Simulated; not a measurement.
LaSi2Ni: Sr on a Ni site

Computed with a plane-wave PAW code (scalar-relativistic, PAW set soft_2): PBEsol, no spin polarisation, 420 eV cutoff, k-mesh 4×4×3 shifted by half a step.

The relaxed host crystal (no gap at this level of theory):

```
CELL_PARAMETERS angstrom
2.08656 -8.22564 0.00000
2.08656 8.22564 0.00000
0.00000 0.00000 4.07742
ATOMIC_POSITIONS crystal
La 0.89259 0.10741 0.75000
La 0.10741 0.89259 0.25000
Ni 0.68198 0.31802 0.75000
Ni 0.31802 0.68198 0.25000
Si 0.54094 0.45906 0.75000
Si 0.45906 0.54094 0.25000
Si 0.24966 0.75034 0.75000
Si 0.75034 0.24966 0.25000
```

Supercell of 16 atoms, rows of the matrix [[-1,-1,1],[-1,-1,-1],[0,-1,0]] times the cell vectors; Sr on a Ni site at (0.682, 0.318, 0.750) in fractions of the cell above. Atoms are relaxed at the host's cell, from a start shaken by 0.05 Å near the defect. The cell loses 1 of its 4 Ni, so this is a heavily doped crystal.

Question: How does the lattice relax around the defect?

Answer: Distances from the Sr atom (Å), by shell of the perfect crystal:

```csv
shell,perfect crystal,"relaxed, charge 0"
5 Si,2.34 (2.32 to 2.37),2.69 (2.64 to 2.75)
```

```json
{"charge": "0", "gap of the cell on the mesh (eV)": "0.00"}
```

No formation energy is given, since most atoms moved, so the host may distort by itself.

Relaxed cell at charge 0:

```
LaSi2Ni Sr_Ni charge 0
1.0
    -4.1731    0.0000    4.0774
    -4.1731    0.0000   -4.0774
    -2.0866   -8.2256    0.0000
La Sr Ni Si
4 1 3 8
Direct
  0.4294 0.6757 0.7803
  0.9118 0.1754 0.8204
  0.5786 0.3267 0.2074
  0.0650 0.8167 0.2075
  0.5155 0.7937 0.3851
  0.0574 0.2712 0.3296
  0.4690 0.2211 0.6270
  0.9653 0.7136 0.6279
  0.5934 0.8447 0.0515
  0.1242 0.3705 0.0636
  0.3900 0.1486 0.9061
  0.9019 0.6469 0.9073
  0.7903 0.0402 0.5159
  0.2004 0.4514 0.5115
  0.1905 0.0398 0.5363
  0.7930 0.4519 0.5057
```

Caveats: a metal with Cr, Mn, Fe, Co or Ni was run without spin, and may be magnetic; most atoms moved far, the host may distort by itself; small supercell, so energies and levels can be off by tenths of an eV; one random start near the defect, so other minima are possible.

Wall time of the runs, where recorded: PBEsol single point (16 atoms), 5.6 s; PBEsol cell relaxation (8 atoms), 47 s; PBEsol relaxation (16 atoms), 86 s. They ran on 8 threads of Intel Xeon Platinum 8375C (Ice Lake). Launch command: `dft run input.yaml --threads 8 --pin off --max-ram 14336MiB --backend cpu --events-out ev --progress --plain --runs-dir out`. This isn't a like-for-like benchmark. The machines were shared, and the program was a development build.
